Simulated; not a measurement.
MnPt, 2 atoms in the cell. Symmetry: P4/mmm, No. 123, tetragonal system. The conventional cell has a = 2.830 Å, b = 2.830 Å, c = 3.660 Å, α = 90.00°, β = 90.00°, γ = 90.00°. Pt (site symmetry 4/mmm) has 8 Mn at 2.71 Å and 4 Pt at 2.83 Å as nearest neighbours. Mn (site symmetry 4/mmm) has 8 Pt at 2.71 Å and 4 Mn at 2.83 Å as nearest neighbours. 

```yaml
Program: an electronic-structure code
Task: single point
Functional: PBE
Potentials_or_basis: built-in PAW
Cutoff: "420 eV (not typed: the program's choice for these potentials)"
k_mesh: 9 × 9 × 7
Occupations: gaussian, width 0.012 eV
Spin: collinear spin, ferromagnetic start
Starting_moments: "[0.0, 4.0] μB"
```

Potentials or basis: built-in PAW.

The run is started by

```console
$ dft run input.yaml --threads 2 --pin off --max-ram 5632MiB --backend cpu --events-out ev --progress --plain --runs-dir out
```

Hardware: 2 threads of Arm Neoverse V2, on a shared host.

Q: How long does it take, and how much memory?

A: Wall time 3.2 s on 2 threads of Arm Neoverse V2, with other jobs on the host, peak memory 0.35 GiB. Counts: scf iterations 13, plane waves 545, k points 60, bands 23.
